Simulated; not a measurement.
# C: changes ranked by their effect on the pressure

```xyz
2
Lattice="0.0000 1.7804 1.7804 1.7804 0.0000 1.7804 1.7804 1.7804 0.0000" Properties=species:S:1:pos:R:3 pbc="T T T"
C     0.0000    0.0000    0.0000
C     0.8902    0.8902    0.8902
```

Atoms are numbered in the order listed.

The conventional cell has a = 3.561 Å, b = 3.561 Å, c = 3.561 Å, α = 90.00°, β = 90.00°, γ = 90.00°. C (atom 1) has 4 C at 1.54 Å as nearest neighbours.

The cell is the one relaxed in the Materials Project (mp-66), not relaxed further here; entries there can be hypothetical.

All numbers below come from an electronic-structure code, DFT, r2SCAN, all-electron LAPW, scalar-relativistic.

Sampling and basis: a Γ-centred 14×14×14 k mesh, Fermi–Dirac smearing of 0.03 eV, basis error target 0.5 meV/atom, no spin polarisation.

In this reference run the pressure is -0.4 GPa (positive in compression). Each change below is made alone, on the same k mesh, with fractional coordinates held unless an atom is moved; x, y and z are the Cartesian axes.

Q: One change shifts the pressure by -12.6 GPa. Which?
A. z strained by -1.5 % at fixed volume
B. functional lda
C. functional pbe
D. volume scaled by 1.03
E. functional pbesol
F. equal xy, yz and zx engineering shear strains of +1.5 %

A: D. The others give: functional pbesol, -2.2 GPa; functional lda, -10.5 GPa; z strained by -1.5 % at fixed volume, 0.0 GPa; equal xy, yz and zx engineering shear strains of +1.5 %, +0.4 GPa; functional pbe, +4.4 GPa.

Run times: 7 timed runs behind this (inputs of 2 atoms) needed 5.1 to 21 s of wall time each (median 6.1 s), on one thread (processor not recorded). The program was a development build.
